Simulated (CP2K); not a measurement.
Runs of CP2K 2026.2 on BP. All rows change the cell; the cell of one of them follows. The structure is trigonal, space group R3m (No. 160). Conventional cell: a = 3.209 Å, b = 3.209 Å, c = 8.174 Å, α = 90.00°, β = 90.00°, γ = 120.00°. Around P (site symmetry 3m) lie 4 B at 1.97 to 2.04 Å. Around B (site symmetry 3m) lie 4 P at 1.97 to 2.04 Å. 

| cell | gap on the mesh (eV) | pressure (GPa) | largest force (eV/Å) |
| --- | --- | --- | --- |
| strain_c = 0.04 | 1.35 | -5.3 | 0.19 |
| strain_c = 0.02 | 1.37 | -2.7 | (a) |
| strain_c = -0.04 | 1.22 | (b) | 0.50 |
| strain_c = 0 | 1.37 | (c) | - |
| strain_c = 0.06 | 1.32 | (d) | 0.19 |
| strain_c = -0.02 | 1.30 | 3.8 | 0.20 |

Alike in all rows: task atomic charges; level PBE; potentials or basis POTENTIAL_UZH P GTH-PBE-q5, B GTH-PBE-q3; TZVP-MOLOPT-PBE-GTH basis; no spin polarisation; k mesh 10 × 10 × 10; smearing fermi-dirac 0.05 eV.

Question: Estimate the missing entries.

Answer: (a) 0.13; (b) 7.9; (c) 0.3; (d) -7.5.

Caveats: the basis of atomic orbitals isn't converged, which shifts pressures, moduli and gaps.

A k mesh can miss the band edges.

Time and hardware: 6 timed runs behind this (inputs of 2 atoms) took 32 to 38 s of wall time each (median 35 s), on one thread of Arm Neoverse V2. Launch command: `OMP_NUM_THREADS=1 cp2k.psmp -i bp_charges.inp -o bp_charges.out`. The hosts were shared with other jobs, which can slow a run.
